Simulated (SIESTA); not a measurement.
Crystal: TlI.

```xyz
2
Lattice="4.1980 0.0000 0.0000 0.0000 4.1980 0.0000 0.0000 0.0000 4.1980" Properties=species:S:1:pos:R:3 pbc="T T T"
Tl    0.0000    0.0000    0.0000
I     2.0990    2.0990    2.0990
```

Base run:

* Program: SIESTA 5.4.2
* Functional: PBEsol
* Potentials or basis: PseudoDojo 0.4 standard (PBEsol files)
* Basis: DZP (energy shift 0.003 Ry; two zetas on semicore shells)
* Grid cutoff: 500 Ry
* Energy shift: 0.003 Ry
* k mesh: 6 × 6 × 6
* Occupations: fermi-dirac, width 0.05 eV
* Spin: no spin polarisation

Its results: band gap on the k mesh 1.52 eV, indirect (least direct gap 1.94 eV); pressure -0.8 GPa.

The run is repeated on the same cell with these changes: functional from PBEsol to LDA; potentials or basis from PseudoDojo 0.4 standard (PBEsol files) to PseudoDojo 0.4 standard (LDA files). What comes out?

Band gap on the k mesh 1.47 eV, indirect (least direct gap 1.89 eV); pressure -2.1 GPa.

Caveats: spin-orbit coupling is left out, which as a rule narrows the gap of such compounds by several tenths of an eV; the basis of atomic orbitals isn't converged, which shifts pressures, moduli and gaps.

Wall time of the runs with 2 atoms in the input: LDA band structure, 25 s; PBEsol band structure, 26 s. They ran on one thread of Intel Xeon 6975P-C (Granite Rapids). Launch command of the longer: `siesta < TlI.fdf > TlI.out 2>&1`. The times give a sense of scale, and aren't a controlled comparison. The hosts were shared with other jobs, which can slow a run.
